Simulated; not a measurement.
What DFT gives for NaScO$_{2}$

```xyz
4
Lattice="3.2120 0.0000 0.0000 -1.6060 2.7817 0.0000 0.0000 -1.8544 5.5021" Properties=species:S:1:pos:R:3 pbc="T T T"
Na    1.6060   -0.9272    2.7510
Sc    0.0000    0.0000    0.0000
O     0.0000    0.0000    4.3246
O     1.6060    0.9272    1.1774
```

The numbers come from plane-wave PAW DFT: PBE, no spin polarisation, 420 eV, 10×10×10 Γ-centred k points, fermi-dirac occupations (width 0.1 eV). Nothing was relaxed.

Q: Is it stable against the elements?

A: -2.82 eV an atom against the elements' usual phases (free molecules for gases, crystals otherwise, with no correction for O₂ or N₂), so it is bound against them; other compounds may still compete. Relaxing would lower it.

Q: What do density and ELF say about some of the short contacts?

A: Sc–O at 2.20 Å: least valence density 0.41 e/Å³ and ELF 0.15 there. Na–O at 2.43 Å: least valence density 0.12 e/Å³ and ELF 0.03 there, a closed-shell (ionic or weak) contact. These are pseudo-fields; inside the PAW spheres they differ from the all-electron ones.

Q: Metal or insulator? Give the gap.

A: The gap is 3.68 eV, indirect (the least direct gap found is 4.33 eV). A semilocal functional usually gives too small a gap.

Q: What does the stress say?

A: The pressure is -5.9 GPa (compression positive), so with the atoms held at these fractions the cell would first shrink; the forces are large, so a full relaxation may end otherwise.

Q: What is the character of the valence top and the conduction bottom?

A: Within 0.7 eV of the edges, the states project mainly on O p (95 %) below the gap and on Sc d (84 %) above it.

Q: Give the Bader charges.

A: Bader charges in e: Na +0.85, Sc +1.98, O -1.42. In the mean Sc gives up most and O takes most.

Q: Where is the largest force?

A: The largest is on O4 (and as large on other atoms): 1.08 eV/Å, components (0.00, 0.00, -1.08). It makes 58° with the line to a nearest neighbour, Sc2 at 2.20 Å.

Origin: a database entry at a rescaled volume.

Time and hardware: the run behind this (4 atoms in its input) took 29 s of wall time on one thread (processor not recorded). The program was a development build.
